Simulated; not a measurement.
A 2-atom cell of KCl started from a crystallographic database, relaxed with r2SCAN, was run under altered settings. All numbers are computed, without spin polarisation but where a row says otherwise.

```
K Cl
1.0
     3.77081    0.00000    0.00000
     0.00000    3.77081    0.00000
     0.00000    0.00000    3.77081
K Cl
1 1
Direct
  0.00000 0.00000 0.00000
  0.50000 0.50000 0.50000
```

The base run's other keys:
```yaml
kpoints:
  mp_grid: { grid: [6, 6, 6] }
hamiltonian:
  xc: r2scan
scf:
  occupations: { method: fixed }
  n_extra_bands: 4
```

It takes 6 iterations with 1357 plane waves at 500 eV and 20 k points, and leaves a mean stress of 0.00 GPa. The gap over this mesh is 5.803 eV.

Outcomes, with energy and stress as changes against the base:

| setting | outcome | ΔF (meV/atom) | Δ mean stress (GPa) | gap on the mesh (eV) | iterations |
| --- | --- | --- | --- | --- | --- |
| scf.mixing.preconditioner: none | converged | 0.0 | 0.00 | 5.803 | 6 |
| scf.occupations: fermi_dirac 0.5 | converged | -0.6 | +0.01 | 5.804 | 6 |
| scf.occupations: fermi_dirac 0.2 | converged | 0.0 | 0.00 | 5.803 | 6 |
| accuracy: high | converged | 0.0 | 0.00 | 5.803 | 7 |
| scf.mixing.preconditioner: resta | converged | 0.0 | 0.00 | 5.803 | 6 |
| basis.ecutwfc: 350 | converged, warned | +2.0 | 0.00 | 5.805 | 6 |
| hamiltonian.dispersion: d4 | converged | -47 | -0.29 | 5.803 | 6 |
| scf.convergence.dr2_threshold: 0.01 | converged, warned | 0.0 | 0.0 | 5.803 | 6 |
| basis.ecutrho_ratio: 12 | converged | 0.0 | 0.00 | 5.803 | 6 |
| scf.n_bands: 12 | refused | – | – | – | – |
| hamiltonian.xc: pw91 | refused | – | – | – | – |
| hamiltonian.xc: pbesol (cutoff then 420 eV) | converged | – | -0.54 | 4.843 | 6 |

A dash marks a value that wasn't obtained or can't be compared. Stress is positive in compression.

- basis.ecutwfc: 350. 799 plane waves in place of 1357. The free energy moves by +2.0 meV an atom, the mean stress by 0.00 GPa and the gap on the mesh by +0.002 eV (to 5.805). The basis is too small: these are errors of the cutoff. Warned: cutoff below recommended.
- hamiltonian.dispersion: d4. The free energy moves by -47 meV an atom, the mean stress by -0.29 GPa and the gap on the mesh by 0.000 eV (to 5.803). A pairwise correction adds to energy, forces and stress and leaves the bands alone.
- scf.convergence.dr2_threshold: 0.01. It converges in 6 iterations, as the base does. Even so loose a threshold leaves the results unchanged here, which can't be counted on. Warned: force scf threshold loose, stress scf threshold loose.
- scf.n_bands: 12. It is rejected at once. Error: YAML parse error: line 16 column 3: unknown field `n_bands`, expected one of max_iter, algorithm, n_extra_bands, self_checks, convergence, lower_state_search, omitted_lower_state_checks, lower_solution_reach, mixing, occupations, eigensolver, initial_density, exx
- hamiltonian.xc: pw91. It is rejected at once. Error: YAML parse error: line 12 column 7: hamiltonian.xc: unknown variant `pw91`, expected one of […]
- hamiltonian.xc: pbesol. The cutoff follows the functional, from 500 to 420 eV. The mean stress moves by -0.54 GPa and the gap on the mesh by -0.960 eV (to 4.843). It's another functional on the same cell, so totals aren't comparable.

Within 1 meV an atom, 0.1 GPa and 0.005 eV of the base stay: scf.mixing.preconditioner: none; scf.occupations: fermi_dirac 0.5; scf.occupations: fermi_dirac 0.2; accuracy: high; scf.mixing.preconditioner: resta; scf.convergence.dr2_threshold: 0.01; basis.ecutrho_ratio: 12.

Run times: 11 of the runs behind this (inputs of 2 atoms) took 2.1 to 6.1 s of wall time each (median 3.2 s), on 4 threads (processor not recorded). Among them: r2SCAN single point, 3.1 s. Launch command: `dft run input.yaml --threads 4 --pin off --max-ram 3686MiB --backend cpu --events-out ev --progress --plain --runs-dir out`. The program was a development build.
